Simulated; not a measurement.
Crystal: V2H.

```
V H
1.0
     2.23000   -1.50000    0.00000
     2.23000    1.50000    0.00000
    -0.42747    0.00000    4.43947
V H
2 1
Direct
  0.25000 0.25000 0.25000
  0.75000 0.75000 0.75000
  0.50000 0.50000 0.00000
```

| Quantity | Value |
| --- | --- |
| Program | unnamed code |
| Task | single point |
| Functional | PBE |
| Potentials or basis | built-in PAW |
| Cutoff | 420 eV (not typed: the program's choice for these potentials) |
| k mesh | 11 × 11 × 6 |
| Occupations | fermi-dirac, width 0.05 eV |
| Spin | collinear spin, ferromagnetic start |
| Starting moments | [2.0, 2.0, 0.0] μB |

On this cell: pressure -1.6 GPa; largest force 1.870 eV/Å; net moment 0.00 μB per cell; band gap on the k mesh none (metal or under the smearing width).

The same run follows on a disturbed copy (atoms moved at random, drawn with an rms of 0.05 Å):

```
CELL_PARAMETERS angstrom
2.23000 -1.50000 0.00000
2.23000 1.50000 0.00000
-0.42747 0.00000 4.43947
ATOMIC_POSITIONS crystal
V 0.24182 0.25522 0.23941
V 0.73746 0.73239 0.74573
H 0.49669 0.50960 0.00280
```

**Question.** What does the disturbed cell give?

**Answer.** The energy (extrapolated to zero smearing) moves by +43.3 meV/atom; pressure 0.1 GPa; largest force 2.419 eV/Å; net moment 0.00 μB per cell; band gap on the k mesh none (metal or under the smearing width).

Forces in eV/Å, atoms in the order of the input:
```
V   -1.624 -0.132  1.655
V    1.571  0.095 -1.837
H    0.054  0.037  0.182
```

Stress tensor (GPa, compression positive):
```
  4.36  -0.21 -10.78
 -0.21  -6.17   0.20
-10.78   0.20   1.97
```

Caveats: the cell's inner coordinates are idealised or old, which leaves forces on the atoms; the starting moments weren't kept.

Time and hardware: of two timed runs behind this (PBE single point; inputs of 3 atoms), the shorter needed 8.8 s of wall time and the longer 33 s, on 2 threads of Arm Neoverse V2. Launch command: `dft run input.yaml --threads 2 --pin off --max-ram 5120MiB --backend cpu --events-out ev --progress --plain --runs-dir out`. The hosts were shared with other jobs. The program was a development build.
